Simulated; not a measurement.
## Sb2Au at several levels of theory

One geometry, relaxed with PBE, and single points on it; plane waves with PAW potentials, scalar-relativistic unless the row names spin-orbit coupling. No spin polarisation. Meshes are on the primitive cell of 3 atoms. Gaps are the least over mesh and band path; pressure is positive in compression. Smearing is Gaussian, 0.10 eV.

```cif
data_structure
_symmetry_space_group_name_H-M 'P 1'
_symmetry_Int_Tables_number 1
_cell_length_a 4.8658
_cell_length_b 4.8658
_cell_length_c 4.8658
_cell_angle_alpha 60.000
_cell_angle_beta 60.000
_cell_angle_gamma 60.000
_cell_volume 81.46
loop_
_atom_site_label
_atom_site_type_symbol
_atom_site_fract_x
_atom_site_fract_y
_atom_site_fract_z
_atom_site_occupancy
Sb1 Sb 0.25000 0.25000 0.25000 1
Sb2 Sb 0.75000 0.75000 0.75000 1
Au1 Au 0.00000 0.00000 0.00000 1
```

```csv
level,cutoff (eV),k mesh,gap (eV),pressure (GPa),rough cost with bands (core-min)
PBE,420,10×10×10,0,0.0,0.7
```

Q: What do r2SCAN, PBE with spin-orbit coupling, PBEsol give on the same cell?

A:
| level | cutoff (eV) | k mesh | gap (eV) | pressure (GPa) | rough cost with bands (core-min) |
| --- | --- | --- | --- | --- | --- |
| r2SCAN | 500 | 10×10×10 | 0 | -1.4 | 1 |
| PBE with spin-orbit coupling | 420 | 10×10×10 | 0 | -0.2 | 2 |
| PBEsol | 420 | 10×10×10 | 0 | -3.5 | 0.7 |

Spin-orbit coupling is left out except in a row that names it, which matters for the bands of heavy elements.

Hardware used for the timed runs behind this: one thread of Arm Neoverse V1. The hosts were shared with other jobs. The program was a development build.
